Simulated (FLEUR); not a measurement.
# AlPt in FLEUR: convergence with muffin-tin radii scaled

Input of the first run (muffin-tin radii scaled 0.8); the others differ in this setting and in those tied to it:

Contents of inp.xml:

```xml
<?xml version="1.0" encoding="UTF-8" standalone="no"?>
<fleurInput fleurInputVersion="0.39">
   <comment>
      AlPt                                                                                                
   </comment>
   <calculationSetup>
      <cutoffs Kmax="5.38" Gmax="16.7" GmaxXC="16.7" numbands="0"/>
      <scfLoop itmax="60" minDistance="0.00001" maxIterBroyd="15" imix="Anderson" alpha="0.05" precondParam="0.0" spinf="2.0" sdNocoIR="T"/>
      <coreElectrons ctail="T" frcor="F" kcrel="0" coretail_lmax="0"/>
      <xcFunctional name="pbe" relativisticCorrections="F"/>
      <magnetism jspins="1"/>
      <soc l_soc="F" theta="0.0" phi="0.0" spav="F"/>
      <expertModes spex="0" secvar="F"/>
      <geometryOptimization l_f="T" forcealpha="1.0" forcemix="BFGS" epsdisp="0.0005" epsforce="0.0002"/>
      <ldaU l_linMix="F" mixParam="0.05" spinf="1.0"/>
   </calculationSetup>
   <cell>
      <bzIntegration valenceElectrons="29.0" mode="hist" fermiSmearingEnergy="0.00183747">
         <kPointListSelection listName="default-1"/>
         <!-- k-points included here -->
         <xi:include xmlns:xi="http://www.w3.org/2001/XInclude" href="kpts.xml"> </xi:include>
      </bzIntegration>
      <!-- symmetry operations included here -->
      <xi:include xmlns:xi="http://www.w3.org/2001/XInclude" href="sym.xml"> </xi:include>
      <bulkLattice scale="1.0">
         <bravaisMatrix>
            <row-1>    5.8421752416026314     0.0000000000000000     0.0000000000000000</row-1>
            <row-2>    0.0000000000000000     5.8421752416026314     0.0000000000000000</row-2>
            <row-3>    0.0000000000000000     0.0000000000000000     5.8421752416026314</row-3>
         </bravaisMatrix>
      </bulkLattice>
   </cell>
   <atomSpecies>
      <species name="Platinum (Pt)" element="Pt" atomicNumber="78">
         <mtSphere radius="2.008" gridPoints="879" logIncrement="0.015"/>
         <atomicCutoffs lmax="10" lnonsphr="10"/>
         <electronConfig flipSpins="F">
            <coreConfig>(1s1/2) (2s1/2) (2p1/2) (2p3/2) (3s1/2) (3p1/2) (3p3/2) (4s1/2) (3d3/2) (3d5/2) (4p1/2) (4p3/2) (4d3/2) (4d5/2) (4f5/2) (4f7/2)</coreConfig>
            <valenceConfig>(5s1/2) (5p1/2) (5p3/2) (6s1/2) (5d3/2) (5d5/2)</valenceConfig>
            <stateOccupation state="(6s1/2)" spinUp="0.500000" spinDown="0.500000"/>
            <stateOccupation state="(5d3/2)" spinUp="1.800000" spinDown="1.800000"/>
            <stateOccupation state="(5d5/2)" spinUp="2.700000" spinDown="2.700000"/>
         </electronConfig>
         <energyParameters s="6" p="6" d="5" f="5"/>
         <lo type="SCLO" l="0" n="5" eDeriv="0"/>
         <lo type="SCLO" l="1" n="5" eDeriv="0"/>
         <lo type="SCLO" l="1" n="5" eDeriv="1"/>
         <lo type="SCLO" l="2" n="5" eDeriv="2"/>
         <lo type="SCLO" l="3" n="5" eDeriv="2"/>
      </species>
      <species name="Aluminum (Al)" element="Al" atomicNumber="13">
         <mtSphere radius="1.456" gridPoints="609" logIncrement="0.018"/>
         <atomicCutoffs lmax="8" lnonsphr="8"/>
         <electronConfig flipSpins="F">
            <coreConfig>(1s1/2)</coreConfig>
            <valenceConfig>(2s1/2) (2p1/2) (2p3/2) (3s1/2) (3p1/2) (3p3/2)</valenceConfig>
            <stateOccupation state="(3p1/2)" spinUp="0.166667" spinDown="0.166667"/>
            <stateOccupation state="(3p3/2)" spinUp="0.333333" spinDown="0.333333"/>
         </electronConfig>
         <energyParameters s="3" p="3" d="3" f="4"/>
         <lo type="SCLO" l="0" n="2" eDeriv="0"/>
         <lo type="SCLO" l="1" n="2" eDeriv="0"/>
         <lo type="SCLO" l="2" n="3" eDeriv="2"/>
         <lo type="SCLO" l="3" n="4" eDeriv="2"/>
      </species>
   </atomSpecies>
   <atomGroups>
      <atomGroup species="Platinum (Pt)">
         <relPos label="                   1">-.4937150000 -.4803050000 .4906740000</relPos>
         <force calculate="T" relaxXYZ="TTT"/>
      </atomGroup>
      <atomGroup species="Aluminum (Al)">
         <relPos label="                   2">-.0009840000 -.0052820000 .0038540000</relPos>
         <force calculate="T" relaxXYZ="TTT"/>
      </atomGroup>
   </atomGroups>
   <output dos="F" band="F" slice="F">
      <checks vchk="F" cdinf="F"/>
      <bandDOS minEnergy="-.5*Htr" maxEnergy="0.5*Htr" sigma="0.015" storeEVData="T"/>
      <vacuumDOS vacdos="F" integ="F" star="F" nstars="0" locx1="0.0" locy1="0.0" locx2="0.0" locy2="0.0" nstm="0" tworkf="0.0"/>
      <unfoldingBand unfoldBand="F" supercellX="1" supercellY="1" supercellZ="1"/>
      <plotting iplot="0" polar="F">
         <plot TwoD="T" vec1="  1.0  0.0  0.0" vec2="  0.0  1.0  0.0" vec3="  0.0  0.0  1.0" zero="  0.0  0.0  0.0" file="plot"/>
      </plotting>
      <chargeDensitySlicing numkpt="0" minEigenval="0.0" maxEigenval="0.0" nnne="0" pallst="F"/>
      <specialOutput eonly="F"/>
      <moessbauerParams electricFieldGradient="T" isomerShift="T" coreHyperfine="T" valenceHyperfine="T"/>
      <magneticCircularDichroism mcd="F" energyLo="-10.0" energyUp="0.0"/>
   </output>
  <!-- We include the file relax.xml here to enable relaxations (see documentation) -->
  <xi:include xmlns:xi="http://www.w3.org/2001/XInclude" href="relax.xml"> <xi:fallback/> </xi:include>
</fleurInput>
```

File crystal.txt:

```
AlPt
&input cartesian=F /
3.0915460000  0.0000000000  0.0000000000
0.0000000000  3.0915460000  0.0000000000
0.0000000000  0.0000000000  3.0915460000
1.8897261246
1.0 1.0 1.0

2
78 0.5062850000  0.5196950000  0.4906740000
13 -0.0009840000  -0.0052820000  0.0038540000

&kpt div1=4 div2=4 div3=4 gamma=T /
```

Potentials or basis: all-electron, FLAPW.

Command:

```sh
$ inpgen -f crystal.txt -profile fastHighL
$ # inp.xml edited to the form shown
$ fleur_MPI
```

The cell isn't the ideal one: atoms moved at random.

The cell comes from a database or a generator and needn't be the stable form of this composition.

Hardware: 1 thread of Arm Neoverse V2, on a shared host.

Task: The values tried are 0.75, 0.8, 0.85, 0.9, 0.95, 1, loosest first. From which on does the energy stay within 1 meV/atom of the tightest run that finished?

Result: From 0.95 on.

```csv
muffin-tin radii scaled,"energy less the tightest run, at zero smearing (meV/atom)",SCF cycles,CPU time (s),peak memory (GiB)
0.75,not converged,-,-,-
0.8,27.74,19,250,0.2
0.85,9.74,19,250,0.19
0.9,3.07,20,260,0.2
0.95,0.71,20,260,0.19
1,0.00,19,240,0.19
```

The tightest run that finished is the yardstick and may itself not be fully converged.

Caveat, for the tightest run too: the k mesh is coarse (spacing up to 0.51 Å⁻¹), so the values aren't converged. Spin-orbit coupling is left out, which matters for the levels of Pt.
